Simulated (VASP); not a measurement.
A run of VASP 6.6.1 is set up as follows.

INCAR

```
  ALGO = Normal
  EDIFF = 1E-7
  ENCUT = 520
  GGA = PS
  ISIF = 2
  ISMEAR = 0
  LASPH = T
  LCHARG = T
  LELF = T
  LREAL = F
  LVHAR = T
  LWAVE = F
  NBANDS = 18
  NELM = 80
  PREC = Accurate
  SIGMA = 0.1
```

Contents of KPOINTS:

```
k-points
0
Gamma
  14 14 14
```

POSCAR

```
ZrCu
1.0
    3.0542454221      0.0000000000      0.0000000000
    0.0000000000      3.0542454221      0.0000000000
    0.0000000000      0.0000000000      3.0542454221
Zr Cu
1 1
Direct
    0.5000000000      0.5000000000      0.5000000000
    0.0000000000      0.0000000000      0.0000000000
```

Potentials or basis: VASP PAW PBE potentials, release 64 (Zr_sv, Cu).

The run is started by

```bash
$ cat potpaw_PBE.64/Zr_sv/POTCAR potpaw_PBE.64/Cu/POTCAR > POTCAR
$ mpirun -np 1 vasp_std > vasp.out
```

(1) Predict the pressure.

(2) Estimate the band gap on the k mesh.

## Answers

(1) 30.1 GPa.

(2) none (metal or under the smearing width).

Caveat: the pressure on the cell as given is tens of GPa; the PAW data sets were made with another functional, which shifts forces and pressure a little.

The PBEsol single point behind this (2 atoms in its input) took 18 s of wall time on one MPI rank of Intel Xeon 6975P-C (Granite Rapids). The host was shared, so the time is rough.
